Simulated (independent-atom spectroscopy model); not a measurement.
# Microprobe k-ratios of SrIn₂Te₄

Material: SrIn₂Te₄, density 6.033 g/cm³ (from a cell in the Crystallography Open Database). Simulated microprobe data: single-scattering Monte Carlo (8000 tracks, Dirac elastic cross sections, Joy-Luo stopping), k-ratios against notional pure-element standards, absorption on the way out, no fluorescence or Coster-Kronig feeding. H to Be give no line.

Beam 10 keV at normal incidence, take-off angle 40°.

| line | mass share (%) | k-ratio | k / mass fraction | escaping fraction | mean depth (nm) |
| --- | --- | --- | --- | --- | --- |
| Sr Lα | 10.6 | 0.0966 | 0.91 | 0.76 | 150 |
| In Lα | 27.7 | 0.279 | 1.01 | 0.93 | 130 |
| Te Lα | 61.7 | 0.581 | 0.94 | 0.93 | 120 |

Run: 0.37 s of CPU time on 1 thread of Intel(R) Xeon(R) Processor @ 2.60GHz (shared host), peak memory 0.87 GiB. The time includes the standards where they had not yet been cached.
